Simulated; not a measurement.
## All-electron card of NiS

```yaml
crystal:
  lattice:
    - [3.43867, 0.00000, 0.00000]
    - [-1.71934, 2.97798, 0.00000]
    - [0.00000, 0.00000, 5.18159]
  atoms:
    - { symbol: Ni, position: [0.00000, 0.00000, 0.50000] }
    - { symbol: Ni, position: [0.00000, 0.00000, 0.00000] }
    - { symbol: S, position: [0.33333, 0.66667, 0.75000] }
    - { symbol: S, position: [0.66667, 0.33333, 0.25000] }
```

Atoms are numbered in the order listed.

Structure from Materials Project entry mp-594 (possibly hypothetical), not relaxed further.

Spin polarisation is left out, and whether a magnetic state lies lower isn't shown here.

All numbers are computed: DFT, r2SCAN, all-electron LAPW, scalar-relativistic; DFT, r2SCAN, PAW with the program's default frozen-core files, scalar-relativistic.

For LAPW: a Γ-centred 14×14×8 k mesh, Fermi–Dirac smearing of 0.08 eV, basis error target 1 meV/atom, no spin polarisation. PAW takes a cutoff of 500 eV at this cell (files made with PBE, cores remade for this functional). The runs share mesh, smearing and spin set-up. Values come from LAPW unless marked.

```
Pressure at this cell                                                                                                  : -1.06 GPa
Band gap                                                                                                               : none: bands cross the Fermi level, a metal
Stress xx, yy, zz (compression positive)                                                                               : -1.61, -1.61, 0.05 GPa
Density of states at the Fermi level (0.2 eV bin)                                                                      : 1.65 states/eV per cell
Löwdin charges (with 0.41 e of the cell spilling out of the atomic basis, so their sizes and signs hang on that basis) : Ni1 0.68, S3 -0.47 e
Bader charges (from the PAW run)                                                                                       : Ni1 +0.63, S3 -0.63 e
Volume per atom                                                                                                        : 89.5 bohr³
```

Run times: of two timed runs behind this (inputs of 4 atoms), the shorter took 66 s of wall time and the longer 2.3 min, on one thread (processor not recorded). The program was a development build.
